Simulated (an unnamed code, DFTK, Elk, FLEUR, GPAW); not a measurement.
## Fitting the PBEsol energy curve of PbS

The structure is cubic, space group Fm-3m (No. 225). The conventional cell has a = 5.931 Å, b = 5.931 Å, c = 5.931 Å, α = 90.00°, β = 90.00°, γ = 90.00°. Pb (site symmetry m-3m) has 6 S at 2.97 Å as nearest neighbours. S (site symmetry m-3m) is surrounded by 6 Pb at 2.97 Å.

The cell was scaled at fixed shape and fractions and run with Elk, all-electron APW+lo, large basis; PBEsol, k mesh 8 × 8 × 8 on the cell of 2 atoms, fermi-dirac occupations of 0.05 eV, no spin polarisation, no spin-orbit coupling. Energies are those that the program minimises, any entropy of the smearing included.

```tsv
V (Å³/atom)	energy over the lowest row (meV/atom)
24.5206	11.002
25.0423	?
25.5641	0.000
26.0858	0.755
26.6075	5.159
27.1292	12.869
27.6509	23.532
```

Task: Fit the third-order Birch-Murnaghan form, give V0, B0 and B′, and predict the energy left open.

Result: With y = (V0/V)^(2/3), E = E0 + (9 V0 B0/16) [(y - 1)³ B′ + (y - 1)² (6 - 4y)]. Least squares through the rows shown give V0 = 25.7199 Å³/atom, E0 = -0.180 meV, B0 = 59.17 GPa (1 eV/Å³ = 160.218 GPa) and B′ = 4.01, with a largest miss of 0.007 meV. At V = 25.0423 the form with these constants gives 3.267 meV; the run gave 3.280 meV an atom. Other set-ups at this level, from all their volumes (Å³/atom, GPa): DFTK, PseudoDojo SR PBEsol 0.4.1 standard (PBEsol): V0 25.722, B0 59.34; FLEUR, all-electron, FLAPW: V0 25.715, B0 59.15; GPAW, PAW data sets generated for this functional: V0 25.601, B0 58.9; the unnamed code, all-electron LAPW, scalar-relativistic: V0 25.701, B0 59.13. Measured volume: 26.15 Å³/atom at 300 K (a printed reference work), so the fit lies -1.6 % from it. The runs are for a static lattice.

Wall times with 2 atoms in the input: PBEsol equation of state in the unnamed code, 91 s on one thread. The hosts were shared, and the unnamed code was a development build.
